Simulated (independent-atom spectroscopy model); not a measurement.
**BiSbO₄: microprobe k-ratios**

Material: BiSbO₄, density 8.497 g/cm³ (from a cell in the Crystallography Open Database). Simulated microprobe data: single-scattering Monte Carlo (8000 tracks, Dirac elastic cross sections, Joy-Luo stopping), k-ratios against notional pure-element standards, absorption on the way out, no fluorescence or Coster-Kronig feeding. H to Be give no line. Absorption of lines under 1 keV comes from tables that are poor there, so their k-ratios are uncertain by tens of per cent; lines near an edge of the matrix are ill-defined too.

Input settings:

```yaml
task: "epma"
elements: ["Bi", "Sb", "O"]
counts: [1, 1, 4]
density: 8.497   # g/cm^3
beam_energy: 15.0   # keV
take_off_angle: 40   # deg
```

Beam 15 keV at normal incidence, take-off angle 40°.

| line | mass share (%) | k-ratio | k / mass fraction | escaping fraction | mean depth (nm) |
| --- | --- | --- | --- | --- | --- |
| Bi Mα | 52.9 | 0.468 | 0.88 | 0.80 | 200 |
| Sb Lα | 30.8 | 0.264 | 0.86 | 0.80 | 190 |
| O Kα | 16.2 | 0.0855 | 0.53 | 0.26 | 230 |

Run: 0.61 s of CPU time on 1 thread of Intel(R) Xeon(R) Processor @ 2.60GHz (shared host), peak memory 0.87 GiB. The time includes the standards where they had not yet been cached.
